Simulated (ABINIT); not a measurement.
The system is MnAu.

```xyz
2
Lattice="3.2078 0.0000 0.0000 0.0000 3.2078 0.0000 0.0000 0.0000 3.2078" Properties=species:S:1:pos:R:3 pbc="T T T"
Au    0.0000    0.0000    0.0000
Mn    1.6039    1.6039    1.6039
```

The cell comes from a database or a generator and needn't be the stable form of this composition.

Base run:

| Property | Result |
| --- | --- |
| Program | ABINIT 10.8.3 (patched build) |
| Functional | LDA |
| Potentials or basis | PseudoDojo NC SR LDA v0.4.1 standard |
| Cutoff | 1252 eV |
| k mesh | 12 × 12 × 12, shifted |
| Occupations | fermi-dirac, width 0.1 eV |
| Spin | collinear spin, ferromagnetic start |
| Starting moments | [0.0, 4.0] μB |

Its results: pressure -11.2 GPa; net moment 4.07 μB per cell; site moments Au +0.12; Mn +3.65 μB.

Task: The run is repeated on the same cell with these changes: k mesh from 12 × 12 × 12, shifted to 6 × 6 × 6; occupations from fermi-dirac, width 0.1 eV to fermi-dirac, width 0.05 eV. What comes out?

Result: Pressure -11.8 GPa; net moment 3.96 μB per cell; site moments Au +0.10; Mn +3.59 μB.

Cost: of two timed runs behind this (inputs of 2 atoms), the shorter needed 24 s of wall time and the longer 3.3 min, on 4 MPI ranks of Intel Xeon 6975P-C (Granite Rapids). For example: LDA single point, 24 s. The hosts were shared, so the times are rough.
